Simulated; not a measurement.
# BaBiClO2: one candidate structure, part 3 of 3

Where does BaBiClO2 go from the start given, structure listed in a database for this formula (Cmcm, No. 63)?

DFT PBE, scalar-relativistic, plane waves, PAW.

**4. A run with other settings**

The input, input.yaml:

```yaml
crystal:
  lattice:
    - [2.9824156181, -6.6661563675, 0.0]
    - [2.9824156181, 6.6661563675, 0.0]
    - [0.0, 0.0, 5.7720288137]
  atoms:
    - { symbol: Ba, position: [0.6163274346, 0.3836725654, 0.25] }
    - { symbol: Ba, position: [0.3836725654, 0.6163274346, 0.75] }
    - { symbol: Bi, position: [0.9254871392, 0.0745128608, 0.25] }
    - { symbol: Bi, position: [0.0745128608, 0.9254871392, 0.75] }
    - { symbol: Cl, position: [0.2550700406, 0.7449299594, 0.25] }
    - { symbol: Cl, position: [0.7449299594, 0.2550700406, 0.75] }
    - { symbol: O, position: [0.7719692886, 0.7719692886, 0.0] }
    - { symbol: O, position: [0.2280307114, 0.2280307114, 0.0] }
    - { symbol: O, position: [0.7719692886, 0.7719692886, 0.5] }
    - { symbol: O, position: [0.2280307114, 0.2280307114, 0.5] }
basis:
  ecutwfc: 420
kpoints:
  mp_grid: { grid: [4, 4, 4] }
hamiltonian:
  xc: pbe
scf:
  occupations: { method: gaussian, width: 0.02 }
  convergence: { dr2_threshold: 0.0001 }
output:
  forces: true
  eigenvalues: true
  stress: true
```

Launch:

```sh
> dft run input.yaml --threads 1 --pin off --max-ram 2560MiB --backend cpu --events-out ev --progress --plain --runs-dir out
```

What it wrote (excerpt; [...] marks lines left out):

```text
Warning: scf.convergence.dr2_threshold = 1e-4 eV is looser than this run's default, which is 1e-7 eV or tighter. The error in the forces grows as the threshold's square root, so leave the key out unless less accurate forces are enough
Warning: output.stress: scf.convergence.dr2_threshold = 1e-4 eV is looser than the 1e-9 eV advised for a printed stress (1e-10 eV for each atom of the cell: 10). What an SCF threshold leaves in a stress goes as its square root, and in the free energy as the threshold itself, and one [...]
Warning: RAYON_NUM_THREADS=1 ignored (pool sized by the plan → 1); use --threads N
[...]
Pseudopotentials: kind: paw
[...]
Fermi energy:    7.917941 eV
[...]
--- Forces (eV/Å), atoms counted from 1 ---
  atom   1  Ba     0.00000000     0.00046830     0.00000000
  atom   2  Ba     0.00000000    -0.00046830     0.00000000
  atom   3  Bi     0.00000000    -0.00017986     0.00000000
  atom   4  Bi     0.00000000     0.00017986     0.00000000
  atom   5  Cl     0.00000000     0.00000642     0.00000000
  atom   6  Cl     0.00000000    -0.00000642     0.00000000
  atom   7  O     -0.00043669     0.00000000    -0.00000000
  atom   8  O      0.00043669     0.00000000    -0.00000000
[...]
--- Stress (GPa, compression-positive) ---
       -0.019327       0.000000       0.000000
        0.000000      -0.030506       0.000000
        0.000000       0.000000      -0.021654
  P = ⅓ Tr σ = -0.0238 GPa (-0.238 kbar)
--- Band table (eV; the first three rows and the last of 21) ---
[...]
```

It took 11 s on 1 thread of Intel Xeon Platinum 8559C (Emerald Rapids), shared host; peak memory 0.65 GiB.

**5. A look at that input**

This run ends as converged, with warnings (force scf threshold loose, stress scf threshold loose). Its log warns: «scf.convergence.dr2_threshold = 1e-4 eV is looser than this run's default, which is 1e-7 eV or tighter. The error in the forces grows as the threshold's square root ...»

The threshold asked is loose, but the program put off the close and ended at dr2 = 5.2e-8, so little accuracy was lost here.

The way back: delete scf.convergence.dr2_threshold (the default then holds).

| run | ending | energy change | pressure (GPa) | gap (eV) | force (eV/Å) | cycles | time |
| --- | --- | --- | --- | --- | --- | --- | --- |
| step 3 | converged | 0 | 0.0 | 3.24 | 0.00 | - | 82 s |
| altered | converged | 0.0 meV/atom | 0.0 | 3.24 | 0.00 | 6 | 11 s |

Same state: the changed convergence setting leaves the energy within 0.5 meV/atom.

**6. Results**

The summary covers parts 1 to 3. Changes of volume or cell count from the first structure of part 1.

Formation energies count from the elements, computed with the same settings in runs not shown here.

| quantity | value |
| --- | --- |
| cell (conventional) | a = 5.965 Å, b = 13.332 Å, c = 5.772 Å, α = 90.00°, β = 90.00°, γ = 90.00° |
| space group | Cmcm (No. 63) |
| volume | 22.95 Å³/atom |
| gap on the mesh | 3.24 eV |
| formation energy from the elements | -2.030 eV/atom |

The space group stayed Cmcm, and from the first guess the volume went from 23.21 to 22.95 Å³/atom. With -2.03 eV/atom it lies under the elements, which doesn't yet make it stable against other compounds of them. These runs have no spin-orbit coupling; with Bi it would split and shift bands.

The gaps are Kohn-Sham values of a semilocal functional, not quasiparticle or optical gaps. Such gaps usually fall short of the measured ones; spin-orbit coupling, left out here, narrows gaps with Bi, so the two errors partly cancel.
